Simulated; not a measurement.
## Al2Au: the effect of functional

Al2Au:

```
Au Al
1.0
     0.00000    3.01987    3.01987
     3.01987    0.00000    3.01987
     3.01987    3.01987    0.00000
Au Al
1 2
Direct
  0.00000 0.00000 0.00000
  0.75000 0.75000 0.75000
  0.25000 0.25000 0.25000
```

The cell isn't the ideal one: volume scaled by 1.02.

Alike in all runs:

| Item | Value |
| --- | --- |
| Program | unnamed code |
| Task | single point |
| Potentials or basis | all-electron LAPW, scalar-relativistic |
| Basis error allowed | 0.002 eV/atom |
| k mesh | 8 × 8 × 8 |
| Occupations | fermi-dirac, width 0.05 eV |
| Spin | no spin polarisation |

```tsv
functional	cutoff	pressure (GPa)
LDA	225 eV (chosen from the basis error)	?
PBEsol	224 eV (chosen from the basis error)	-2.1
r2SCAN	224 eV (chosen from the basis error)	-1.7
```

Question: What does the run with functional LDA give?

Answer: Pressure -4.6 GPa.

Wall times with 3 atoms in the input: PBEsol single point, 16 s; LDA single point, 17 s; r2SCAN single point, 20 s. They ran on 2 threads of AMD EPYC 7571. The times give a sense of scale, and aren't a controlled comparison. The hosts were shared, and the program was a development build.
